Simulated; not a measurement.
# CaHg (Pm-3m): from strained cells to moduli

```
CELL_PARAMETERS angstrom
3.75465 0.00000 0.00000
0.00000 3.75465 0.00000
0.00000 0.00000 3.75465
ATOMIC_POSITIONS crystal
Ca 0.00000 0.00000 0.00000
Hg 0.50000 0.50000 0.50000
```

Level of theory, where no other is named: r²SCAN, all-electron LAPW, scalar-relativistic. k mesh 12×12×12, strains of ±0.003, Fermi-Dirac smearing of 0.080 eV, basis error target 1 meV/atom. The cell was relaxed by PAW under this functional. This phase needn't be the one found at ambient conditions.

The cell is cubic and carries a residual pressure of 0.02 GPa at this level. Each strain component that symmetry leaves independent is applied at ±0.003 and ±0.006, the ions relax wherever a strain frees them, and the stress (tension positive, GPa) is read. Shears are engineering strains, γ = 2ε.

```json
{"strain": "xx", "size": "-0.006", "σxx": "-0.3846", "σyy": "-0.2187", "σzz": "-0.2187", "σyz": "0.0000", "σxz": "0.0000", "σxy": "0.0000"}
{"strain": "xx", "size": "-0.003", "σxx": "-0.1986", "σyy": "-0.1186", "σzz": "-0.1186", "σyz": "0.0000", "σxz": "0.0000", "σxy": "0.0000"}
{"strain": "xx", "size": "+0.003", "σxx": "0.1546", "σyy": "0.0795", "σzz": "0.0795", "σyz": "0.0000", "σxz": "0.0000", "σxy": "0.0000"}
{"strain": "xx", "size": "+0.006", "σxx": "0.3232", "σyy": "0.1770", "σzz": "0.1770", "σyz": "0.0000", "σxz": "0.0000", "σxy": "0.0000"}
{"strain": "yz", "size": "-0.006", "σxx": "-0.0213", "σyy": "-0.0208", "σzz": "-0.0208", "σyz": "-0.1804", "σxz": "0.0000", "σxy": "0.0000"}
{"strain": "yz", "size": "-0.003", "σxx": "-0.0197", "σyy": "-0.0195", "σzz": "-0.0195", "σyz": "-0.0902", "σxz": "0.0000", "σxy": "0.0000"}
{"strain": "yz", "size": "+0.003", "σxx": "-0.0197", "σyy": "-0.0195", "σzz": "-0.0195", "σyz": "0.0901", "σxz": "0.0000", "σxy": "0.0000"}
{"strain": "yz", "size": "+0.006", "σxx": "-0.0213", "σyy": "-0.0208", "σzz": "-0.0208", "σyz": "0.1804", "σxz": "0.0000", "σxy": "0.0000"}
```

The slope is [8(σ(+δ) − σ(−δ)) − (σ(+2δ) − σ(−2δ))]/(12δ), and the program imposes the crystal's symmetry on the matrix.

What are the independent elastic constants?

C11 = 58.8, C12 = 33.0, C44 = 30.0 GPa.

Do they meet the Born conditions?

C11 − C12 = 25.8, C11 + 2C12 = 124.9 and C44 = 30.0 GPa must all be positive, so the crystal is elastically stable; that says nothing yet of its phonons.

What moduli does a random aggregate of grains have?

B = (C11 + 2C12)/3 = 41.6 GPa. G_V = (C11 − C12 + 3C44)/5 = 23.2 and G_R = 5(C11 − C12)C44/(4C44 + 3(C11 − C12)) = 19.6, so G_H = 21.4 GPa. Then E = 9BG/(3B + G) = 54.8 GPa, ν = (3B − 2G)/(6B + 2G) = 0.280 and B/G = 1.94, on the ductile side of Pugh's 1.75 (a rule of thumb).

With the density of 7.550 g/cm³, how fast does sound travel, and what Debye temperature follows?

| direction | slow (m/s) | middle (m/s) | fast (m/s) |
| --- | --- | --- | --- |
| [100] | 1995 | 1995 | 2792 |
| [110] | 1308 | 1995 | 3172 |
| [111] | 1570 | 1570 | 3289 |

The mean of v⁻³ over directions and branches gives v_m = 1852 m/s and θ_D = (ħ/k_B) v_m (6π²n)^(1/3) = 185 K, n being atoms per volume. Young's modulus spans 35 to 73 GPa over directions, and the universal anisotropy index is 0.91.

How far do the constants move if PAW replaces LAPW in the same cell?

```tsv
constant	LAPW (GPa)	PAW (GPa)	difference
C11	58.8	58.8	0.0
C12	33.0	33.0	0.0
C44	30.0	30.0	0.0
```

How do the constants change if the ions are clamped to the homogeneous strain?

None moves by more than 0.3 GPa: by symmetry a homogeneous strain puts no force on these sites.

What happens at 30 GPa (cell relaxed there)?

The volume falls to 0.7184 of its value, and C11 = 198.3, C12 = 141.9, C44 = 89.0 GPa (slopes of the stress), in this structure whether or not another phase takes over.

Known limits: responses of metals move with mesh and smearing; no spin-orbit coupling on heavy atoms; the frozen-core PAW files of the compared runs were fitted under PBE, their cores solved anew for this functional.

Timing: 4 timed runs behind this (r2SCAN elastic-constant; inputs of 2 atoms) took 3.9 to 9.6 min of wall time each, on one thread of Arm Neoverse V2. Launch command: `dft run input.yaml --threads 1 --pin off --max-ram 2560MiB --backend cpu --events-out ev --progress --plain --runs-dir out`. The hosts were shared, so the times are rough. The program was a development build.
